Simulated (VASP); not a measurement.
# GaP (P6_3mc) in VASP: notebook

One crystal, GaP, is run at these levels: PBE; tasks: single point.

Program: VASP 6.6.1. These are calculated values, not measurements. Logs are shortened: lines on timing, memory, paths and dates and some standing lists are left out, and cuts for length are marked.

**1. The crystal as given**

It takes space group P6_3mc (No. 186, hexagonal). Conventional cell: a = 3.842 Å, b = 3.842 Å, c = 6.333 Å, α = 90.00°, β = 90.00°, γ = 120.00°. Ga (site symmetry 3m) has 4 P at 2.36 to 2.37 Å as nearest neighbours. Around P (site symmetry 3m) lie 4 Ga at 2.36 to 2.37 Å.

Measurements of this composition are mostly on another form, of space group No. 216.

**2. Single point, PBE**

Input file INCAR:

```
ALGO = Normal ; EDIFF = 1E-6
ENCUT = 520 ; GGA = PE
ISIF = 2 ; ISMEAR = 0
LASPH = True ; LCHARG = False
LREAL = False ; LWAVE = False
NELM = 80 ; PREC = Accurate
SIGMA = 0.014
```

Input file KPOINTS:

```
k-points
0
Gamma
  8 8 4
```

Input file POSCAR:

```
GaP
1.0
    3.8417188846      0.0000000000      0.0000000000
   -1.9208594423      3.3270261483      0.0000000000
    0.0000000000      0.0000000000      6.3329327300
Ga P
2 2
Direct
    0.3333333333      0.6666666667      0.0000544900
    0.6666666667      0.3333333333      0.5000544900
    0.3333333333      0.6666666667      0.3739455100
    0.6666666667      0.3333333333      0.8739455100
```

Potentials or basis: VASP PAW PBE potentials, release 64 (Ga_d, P).

Run with:

```
> cat potpaw_PBE.64/Ga_d/POTCAR potpaw_PBE.64/P/POTCAR > POTCAR
> mpirun -np 1 vasp_std > vasp.out
```

OUTCAR:

```text
EDIFF = 1E-6
   ENCUT = 520
   GGA = PE
   ISIF = 2
   ISMEAR = 0
   LASPH = True
   LREAL = False
   NELM = 80
   PREC = Accurate

 ion  position               nearest neighbor table
   1  0.333  0.667  0.000-   4 2.36   4 2.36   4 2.36   3 2.37
   2  0.667  0.333  0.500-   3 2.36   3 2.36   3 2.36   4 2.37
   3  0.333  0.667  0.374-   2 2.36   2 2.36   2 2.36   1 2.37
   4  0.667  0.333  0.874-   1 2.36   1 2.36   1 2.36   2 2.37

  LATTYP: Found a hexagonal cell.
 ALAT       =     3.8417188846
 C/A-ratio  =     1.6484633364

  Lattice vectors:

 A1 = (   3.8417188846,   0.0000000000,   0.0000000000)
 A2 = (  -1.9208594423,   3.3270261483,   0.0000000000)
 A3 = (   0.0000000000,   0.0000000000,   6.3329327300)

Analysis of symmetry for initial positions (statically):
=====================================================================
 Subroutine PRICEL returns:
 Original cell was already a primitive cell.

 Routine SETGRP: Setting up the symmetry group for a
 hexagonal supercell.

 Subroutine GETGRP returns: Found 12 space group operations
 (whereof  6 operations were pure point group operations)
 out of a pool of 24 trial point group operations.

The static configuration has the point symmetry C_3v.
 The point group associated with its full space group is C_6v.

Analysis of symmetry for dynamics (positions and initial velocities):
=====================================================================
 Subroutine PRICEL returns:
 Original cell was already a primitive cell.

 Routine SETGRP: Setting up the symmetry group for a
 hexagonal supercell.

 Subroutine GETGRP returns: Found 12 space group operations
 (whereof  6 operations were pure point group operations)
 out of a pool of 24 trial point group operations.

The dynamic configuration has the point symmetry C_3v.
 The point group associated with its full space group is C_6v.

 Subroutine INISYM returns: Found 12 space group operations
 (whereof  6 operations are pure point group operations),
 and found     1 'primitive' translations

----------------------------------------------------------------------------------------

                                     Primitive cell

  volume of cell :      80.9444

  direct lattice vectors                    reciprocal lattice vectors
     3.841718885  0.000000000  0.000000000     0.260300150  0.150284361  0.000000000
    -1.920859442  3.327026148  0.000000000     0.000000000  0.300568723  0.000000000
     0.000000000  0.000000000  6.332932730     0.000000000  0.000000000  0.157904725

  length of vectors
     3.841718885  3.841718885  6.332932730     0.300568723  0.300568723  0.157904725

  position of ions in fractional coordinates (direct lattice)
     0.333333333  0.666666667  0.000054490
     0.666666667  0.333333333  0.500054490
     0.333333333  0.666666667  0.373945510
     0.666666667  0.333333333  0.873945510

  ion indices of the primitive-cell ions
   primitive index   ion index
                 1           1
                 2           2
                 3           3
                 4           4

----------------------------------------------------------------------------------------

 KPOINTS: k-points

Automatic generation of k-mesh.
 Grid dimensions read from file:
 generate k-points for:    8    8    4

 Generating k-lattice:

  Cartesian coordinates                     Fractional coordinates (reciprocal lattice)
     0.032537519  0.018785545  0.000000000     0.125000000 -0.000000000  0.000000000
     0.000000000  0.037571090  0.000000000     0.000000000  0.125000000  0.000000000
     0.000000000  0.000000000  0.039476181     0.000000000  0.000000000  0.250000000

  Length of vectors
     0.037571090  0.037571090  0.039476181

  Shift w.r.t. Gamma in fractional coordinates (k-lattice)
     0.000000000  0.000000000  0.000000000

 Subroutine IBZKPT returns following result:
 ===========================================

 Found     30 irreducible k-points:

 Following reciprocal coordinates:
            Coordinates               Weight
  0.000000  0.000000  0.000000      1.000000
  0.125000  0.000000  0.000000      6.000000
  0.250000  0.000000  0.000000      6.000000
  0.375000  0.000000  0.000000      6.000000
  0.500000  0.000000  0.000000      3.000000
  0.125000  0.125000  0.000000      6.000000
[... 22 lines left out ...]
  0.250000  0.250000  0.500000      6.000000
  0.375000  0.250000  0.500000      6.000000
   k-points           NKPTS =     30   k-points in BZ     NKDIM =     30   number of bands    NBANDS=     22
   number of dos      NEDOS =    301   number of ions     NIONS =      4
   total plane-waves  NPLWV =  43200
   dimension x,y,z NGX =    30 NGY =   30 NGZ =   48
   dimension x,y,z NGXF=    60 NGYF=   60 NGZF=   96
   ions per type =               2   2
   NGX,Y,Z   is equivalent  to a cutoff of  12.98, 12.98, 12.60 a.u.
   NGXF,Y,Z  is equivalent  to a cutoff of  25.96, 25.96, 25.20 a.u.
 SYSTEM =  unknown system
   PREC   = accura    normal or accurate (medium, high low for compatibility)
   ISTART =      0    job   : 0-new  1-cont  2-samecut
   ICHARG =      2    charge: 1-file 2-atom 10-const
   ISPIN  =      1    spin polarized calculation?
   LNONCOLLINEAR =      F non collinear calculations
   LSORBIT =      F    spin-orbit coupling
   LASPH  =      T    aspherical Exc in radial PAW
   ENCUT  =  520.0 eV  38.22 Ry    6.18 a.u.   7.14  7.14 11.78*2*pi/ulx,y,z
   NELM   =     80;   NELMIN=  2; NELMDL= -5     # of ELM steps
   EDIFF  = 0.1E-05   stopping-criterion for ELM
   LREAL  =      F    real-space projection
   EDIFFG = 0.1E-04   stopping-criterion for IOM
   NSW    =      0    number of steps for IOM
   IBRION =     -1    ionic relax: 0-MD 1-quasi-New 2-CG
   NFREE  =      0    steps in history (QN), initial steepest desc. (CG)
   ISIF   =      2    stress and relaxation
   ISYM   =      2    0-nonsym 1-usesym 2-fastsym
   POTIM  = 0.5000    time-step for ionic-motion
   TEBEG  =    0.0;   TEEND  =   0.0 temperature during run
   PSTRESS=    0.0 pullay stress
   NELECT =      36.0000    total number of electrons
   NUPDOWN=      -1.0000    fix difference up-down
   EMIN   =  10.00;   EMAX   =-10.00  energy-range for DOS
   EFERMI =   0.00;   METHOD = LEGACY
   ISMEAR =     0;   SIGMA  =   0.01  broadening in eV -4-tet -1-fermi 0-gaus
   EFERMI_NEDOS =   21; number of points for ismear=-14 and -15
   IALGO  =     38    algorithm
   IMIX   =      4    mixing-type and parameters
     AMIX     =   0.40;   BMIX     =  1.00
     AMIX_MAG =   1.60;   BMIX_MAG =  1.00
  volume/ion in A,a.u.               =      20.24       136.56
  Fermi-wavevector in a.u.,A,eV,Ry     =   1.249626  2.361451 21.246389  1.561566
  Thomas-Fermi vector in A             =   2.383658
   LORBIT       =      0    0 simple, 1 ext, 2 COOP (PROOUT), +10 PAW based schemes
   GGA     = PE    functional components
   LHFCALC =     F    Hartree Fock is set to
   AEXX    =    0.0000 exact exchange contribution
   IVDW    =     0    specifies the selected vdW correction
   LEPSILON=     F    determine dielectric tensor
   LRPA    =     F    only Hartree local field effects (RPA)
 non-spin polarized calculation
 Gauss-broadening in eV      SIGMA  =   0.01
  energy-cutoff  :      520.00
  volume of cell :       80.94
 maximum number of plane-waves:      2200
 NGX is ok and might be reduce to    30
   NGX = 15   NGY = 15   NGZ = 23

 number of electron      35.9999989 magnetization

 Free energy of the ion-electron system (eV)
  ---------------------------------------------------
  ext. energy  EPLUGINS =         0.00000000
  ---------------------------------------------------
  free energy    TOTEN  =       -18.19751768 eV

  energy without entropy =      -18.19751768  energy(sigma->0) =      -18.19751768

 E-fermi :   4.8307     XC(G=0):  -9.8292

 val. band max:        4.7532254758   @ k =   0.0000   0.0000   0.0000
 cond. band min:       6.1197187816   @ k =   0.0000   0.0000   0.0000
 fundamental gap:      1.3664933057
 Fermi energy:         4.8307066643

 k-point     1 :       0.0000    0.0000    0.0000
  band No.  band energies     occupation
      1      -9.9826      2.00000
      2      -9.9003      2.00000
      3      -9.8956      2.00000
      4      -9.8956      2.00000
      5      -9.8812      2.00000
      6      -9.8812      2.00000
[... 14 lines left out ...]
     21       8.4056      0.00000
     22       8.4056      0.00000

 k-point     2 :       0.1250    0.0000    0.0000
  band No.  band energies     occupation
      1      -9.9870      2.00000
      2      -9.9108      2.00000
      3      -9.8953      2.00000
      4      -9.8909      2.00000
      5      -9.8756      2.00000
      6      -9.8751      2.00000
[... 14 lines left out ...]
     21       8.4039      0.00000
     22       8.7823      0.00000

 k-point     3 :       0.2500    0.0000    0.0000
  band No.  band energies     occupation
      1      -9.9987      2.00000
      2      -9.9432      2.00000
      3      -9.8856      2.00000
      4      -9.8812      2.00000
      5      -9.8610      2.00000
      6      -9.8608      2.00000
[... 14 lines left out ...]
     21       9.0558      0.00000
     22       9.3487      0.00000

 k-point     4 :       0.3750    0.0000    0.0000
  band No.  band energies     occupation
      1     -10.0103      2.00000
      2      -9.9731      2.00000
      3      -9.8772      2.00000
      4      -9.8747      2.00000
      5      -9.8481      2.00000
      6      -9.8459      2.00000
[... 14 lines left out ...]
     21       8.7226      0.00000
     22       9.4317      0.00000

 k-point     5 :       0.5000    0.0000    0.0000
  band No.  band energies     occupation
      1     -10.0147      2.00000
      2      -9.9853      2.00000
      3      -9.8741      2.00000
      4      -9.8730      2.00000
      5      -9.8432      2.00000
      6      -9.8395      2.00000
[... 14 lines left out ...]
     21       8.5568      0.00000
     22       9.3878      0.00000

 k-point     6 :       0.1250    0.1250    0.0000
  band No.  band energies     occupation
      1      -9.9945      2.00000
      2      -9.9336      2.00000
      3      -9.8877      2.00000
      4      -9.8846      2.00000
      5      -9.8662      2.00000
      6      -9.8651      2.00000
[... 14 lines left out ...]
     21       8.4152      0.00000
     22       9.2734      0.00000

 k-point     7 :       0.2500    0.1250    0.0000
  band No.  band energies     occupation
      1     -10.0043      2.00000
      2      -9.9629      2.00000
      3      -9.8797      2.00000
      4      -9.8766      2.00000
      5      -9.8537      2.00000
      6      -9.8524      2.00000
[... 474 lines left out ...]
      6      -9.8725      2.00000
[... 14 lines left out ...]
     21       8.8618      0.00000
     22       8.8618      0.00000

 k-point    27 :       0.2500    0.1250    0.5000
  band No.  band energies     occupation
      1      -9.9826      2.00000
      2      -9.9826      2.00000
      3      -9.8700      2.00000
      4      -9.8700      2.00000
      5      -9.8623      2.00000
      6      -9.8623      2.00000
[... 14 lines left out ...]
     21       8.9309      0.00000
     22       8.9309      0.00000

 k-point    28 :       0.3750    0.1250    0.5000
  band No.  band energies     occupation
      1      -9.9947      2.00000
      2      -9.9947      2.00000
      3      -9.8640      2.00000
      4      -9.8640      2.00000
      5      -9.8581      2.00000
      6      -9.8581      2.00000
[... 14 lines left out ...]
     21       8.4403      0.00000
     22       8.4403      0.00000

 k-point    29 :       0.2500    0.2500    0.5000
  band No.  band energies     occupation
      1      -9.9910      2.00000
      2      -9.9910      2.00000
      3      -9.8644      2.00000
      4      -9.8644      2.00000
      5      -9.8584      2.00000
      6      -9.8584      2.00000
[... 14 lines left out ...]
     21       9.7058      0.00000
     22       9.7058      0.00000

 k-point    30 :       0.3750    0.2500    0.5000
  band No.  band energies     occupation
      1      -9.9941      2.00000
      2      -9.9941      2.00000
      3      -9.8613      2.00000
      4      -9.8613      2.00000
      5      -9.8579      2.00000
      6      -9.8579      2.00000
[... 14 lines left out ...]
     21       9.6376      0.00000
     22       9.6376      0.00000

------------------------ aborting loop because EDIFF is reached ----------------------------------------

  FORCE on cell =-STRESS in cart. coord.  units (eV):
  Direction    XX          YY          ZZ          XY          YZ          ZX
  --------------------------------------------------------------------------------------
  -------------------------------------------------------------------------------------
  Total        1.2176784      1.2176784      1.2029178      0.0000000     -0.0000000     -0.0000000
  in kB       24.1021900     24.1021900     23.8100264      0.0000000     -0.0000000     -0.0000000
  external PRESSURE =      24.0048021 kB  Pullay stress =       0.0000000 kB

 VOLUME and BASIS-vectors are now :
 -----------------------------------------------------------------------------
  energy-cutoff  :      520.00
  volume of cell :       80.94
      direct lattice vectors                 reciprocal lattice vectors
     3.841718885  0.000000000  0.000000000     0.260300150  0.150284361  0.000000000
    -1.920859442  3.327026148  0.000000000     0.000000000  0.300568723  0.000000000
     0.000000000  0.000000000  6.332932730     0.000000000  0.000000000  0.157904725

 POSITION                                       TOTAL-FORCE (eV/Angst)
 -----------------------------------------------------------------------------------
     -0.00000      2.21802      0.00035        -0.000000      0.000000      0.002317
      1.92086      1.10901      3.16681         0.000000     -0.000000      0.002317
     -0.00000      2.21802      2.36817        -0.000000      0.000000     -0.002317
      1.92086      1.10901      5.53464         0.000000     -0.000000     -0.002317
 -----------------------------------------------------------------------------------
    total drift:                               -0.000000     -0.000000     -0.000545

  FREE ENERGIE OF THE ION-ELECTRON SYSTEM (eV)
  ---------------------------------------------------
  free  energy   TOTEN  =       -18.1975176836 eV

  energy  without entropy=      -18.1975176836  energy(sigma->0) =      -18.19751768
```

It took 48 s on 1 thread of Intel Xeon Platinum 8488C (Sapphire Rapids), shared host; peak memory 0.21 GiB.

What came out:

```
Free energy            : -18.1975 eV
Pressure               : 2.4 GPa
Band gap on the k mesh : 1.37 eV, direct
```

Forces on the atoms (eV/Å):
```
Ga   0.000  0.000  0.002
Ga   0.000  0.000  0.002
P    0.000  0.000 -0.002
P    0.000  0.000 -0.002
```

Levels at points of the mesh, in eV from the valence-band top:
```
           k point  band 16  band 17  band 18  band 19  band 20  band 21
(0.00, 0.00, 0.00)    -0.18     0.00     0.00     1.37     1.84     3.65
(0.50, 0.00, 0.00)    -2.75    -2.47    -1.21     1.53     2.87     3.80
(0.00, 0.00, 0.50)    -0.70    -0.70    -0.70     2.14     2.14     4.42
(0.50, 0.00, 0.50)    -2.18    -2.11    -2.11     1.69     1.69     3.04
```

A k mesh can miss the band edges. A hybrid or GW would open this gap; PBE tends to underestimate it.

**3. Single point, PBE**

Input file INCAR:

```
  PREC = Accurate
  ENCUT = 520
  EDIFF = 1E-6
  ISMEAR = 0
  SIGMA = 0.016
  LREAL = False
  LASPH = True
  NELM = 100
  ALGO = Normal
  ISIF = 2
  LWAVE = False
  LCHARG = False
  GGA = PE
  NBANDS = 26
```

Input file KPOINTS:

```
regular mesh
0
Gamma
  8 8 4
```

POSCAR is that of step 2.

Potentials or basis: VASP PAW PBE potentials, release 64 (Ga_d, P).

Run with:

```
> cat potpaw_PBE.64/Ga_d/POTCAR potpaw_PBE.64/P/POTCAR > POTCAR
> mpirun -np 1 vasp_std > vasp.out
```

Wall time 51 s (1 thread of Intel Xeon Platinum 8488C (Sapphire Rapids), shared host); peak memory 0.21 GiB.

The run converged. Its results:

```
Free energy            : -18.1975 eV
Pressure               : 2.4 GPa
Band gap on the k mesh : 1.37 eV, direct
```

Forces on the atoms (eV/Å):
```
Ga   0.000  0.000  0.002
Ga   0.000  0.000  0.002
P    0.000  0.000 -0.002
P    0.000  0.000 -0.002
```

Levels at points of the mesh, in eV from the valence-band top:
```tsv
k point	band 15	band 16	band 17	band 18	band 19	band 20	band 21	band 22
(0.00, 0.00, 0.00)	-1.24	-0.18	0.00	0.00	1.37	1.84	3.65	3.65
(0.50, 0.00, 0.00)	-4.20	-2.75	-2.47	-1.21	1.52	2.87	3.80	4.63
(0.00, 0.00, 0.50)	-0.70	-0.70	-0.70	-0.70	2.14	2.14	4.42	4.42
(0.50, 0.00, 0.50)	-2.18	-2.18	-2.11	-2.11	1.69	1.69	3.04	3.04
```
